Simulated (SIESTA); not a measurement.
# TiH in SIESTA: convergence with real-space mesh cutoff

Crystal: TiH.

```
Ti H
1.0
     2.94749    0.00000    0.00000
     0.00000    2.94749    0.00000
     0.00000    0.00000    4.56814
Ti H
2 2
Direct
  0.99524 0.49962 0.99731
  0.48690 0.01325 0.48697
  0.00604 0.99834 0.76255
  0.97912 0.99336 0.24929
```

The cell comes from a database or a generator and needn't be the stable form of this composition.

The cell isn't the ideal one: atoms moved at random, drawn with an rms of 0.05 Å.

| Quantity | Value |
| --- | --- |
| Program | SIESTA 5.4.2 |
| Task | single point |
| Functional | PBE |
| Potentials or basis | PseudoDojo 0.4 standard (PBE files) |
| Basis | DZP (energy shift 0.002 Ry) |
| Grid cutoff | 100 Ry |
| Energy shift | 0.002 Ry |
| k mesh | 7 × 7 × 4 |
| Occupations | fermi-dirac, width 0.05 eV |
| Spin | no spin polarisation |

These are the settings of the first run; the series varies real-space mesh cutoff, with any setting tied to it.

Hardware: 1 thread of Arm Neoverse V1 (shared host).

```csv
real-space mesh cutoff,"energy less the tightest run, at zero smearing (meV/atom)",pressure (GPa),SCF cycles,CPU time (s),peak memory (GiB)
100 Ry,-3.81,1.44,11,16,0.16
150 Ry,-0.66,1.38,11,22,0.17
200 Ry,-0.22,1.37,11,29,0.19
300 Ry,-0.10,1.39,11,36,0.2
400 Ry,-0.04,1.37,11,50,0.24
500 Ry,-0.02,1.39,11,61,0.27
700 Ry,-0.01,1.38,11,100,0.37
900 Ry,0.00,1.38,11,140,0.46
1200 Ry,0.00,1.39,11,200,0.62
```

Against the tightest run, the energy stays within 1 meV/atom from 150 Ry on; the pressure stays within 0.1 GPa from 100 Ry on. Values are those asked for, which the program may round to a finer grid. The tightest run that finished is the yardstick and may itself not be fully converged.

Caveat, for the tightest run too: semicore shells carry a single zeta, which can move pressures by several GPa and volumes by a few percent; the basis of atomic orbitals isn't converged, which shifts pressures, moduli and gaps.
